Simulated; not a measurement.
## Light or heavy electrons for an n-channel?

Plane-wave DFT, PBE, scalar-relativistic PAW potentials, cutoff 420 eV, no spin-orbit coupling; no spin polarisation. Relaxed crystals whose conduction band edge is a single valley at Γ; masses by central differences along the Cartesian axes of the standard setting.

```csv
crystal,gap (eV),gap kind,m_x,m_y,m_z (mₑ)
InP (F-43m),0.44,direct,0.039,0.039,0.039
ZnSe (F-43m),1.15,direct,0.0906,0.0906,0.0906
AlN (P6_3mc),4.03,direct,0.296,0.296,0.282
GaP (P6_3mc),1.29,direct,0.126,0.126,1.17
Ga₂O₃ (C2/m),2.01,indirect,0.22,0.231,0.211
```

Task: Take a film 7 nm thick, normal along z, current along x, at 300 K. Work out the injection velocity, the density-of-states capacitance and the confinement shift.

Result: For a non-degenerate gas v_T = √(2k_BT/πm_x) = 5.38×10⁶ cm/s ÷ √(m_x/mₑ); one valley with both spins has C_Q = e²√(m_x m_y)/πħ² = 66.9 μF/cm² × √(m_x m_y)/mₑ; hard walls lift the first subband by ħ²π²/(2m_z t²) = 376 meV nm² ÷ (t² m_z/mₑ).
```csv
crystal,v_T (10⁷ cm/s),C_Q (μF/cm²),shift (meV)
InP (F-43m),2.72,2.6,197
ZnSe (F-43m),1.79,6.1,85
AlN (P6_3mc),0.99,19.8,27
GaP (P6_3mc),1.52,8.4,7
Ga₂O₃ (C2/m),1.15,15.1,36
```

Task: With a gate oxide of 1 nm equivalent thickness (3.45 μF/cm²), which gives the most current per gate overdrive in the ballistic limit?

Result: The gate capacitance is the series value C_G = 1/(1/C_ox + 1/C_Q), and the current goes as C_G v_T: InP (F-43m) 1.00, ZnSe (F-43m) 0.97, GaP (P6_3mc) 0.92, Ga₂O₃ (C2/m) 0.80, AlN (P6_3mc) 0.72 (relative). For an isotropic mass C_G v_T peaks where C_Q = C_ox, at about 0.05 mₑ. This measure doesn't part those within 10 % of the top value: InP (F-43m), ZnSe (F-43m), GaP (P6_3mc). C_Q is the degenerate value and v_T the non-degenerate one; at high drain bias only forward-going states fill, which halves C_Q, while degeneracy raises the velocity, so values within about 10 % of each other aren't ranked. Scattering and the charge centroid are left out, and so are side valleys, which confinement lifts less and can make the lowest. Members with gaps over 3 eV here are hard to dope and contact. Where the shift is under 25 meV (GaP (P6_3mc)) higher subbands (the second lies three shifts above the first) fill in part at 300 K, so C_Q is larger than given. Where the shift is over a third of the gap (InP (F-43m)) the band isn't parabolic that far up, so the true shift is smaller and the mass larger. Semilocal functionals give gaps too small and so, as a rule, masses too light.

Cost: about 12 core-minutes for the runs cited, on Arm Neoverse V1, Arm Neoverse V2, Intel Xeon Platinum 8488C (Sapphire Rapids) (shared hosts).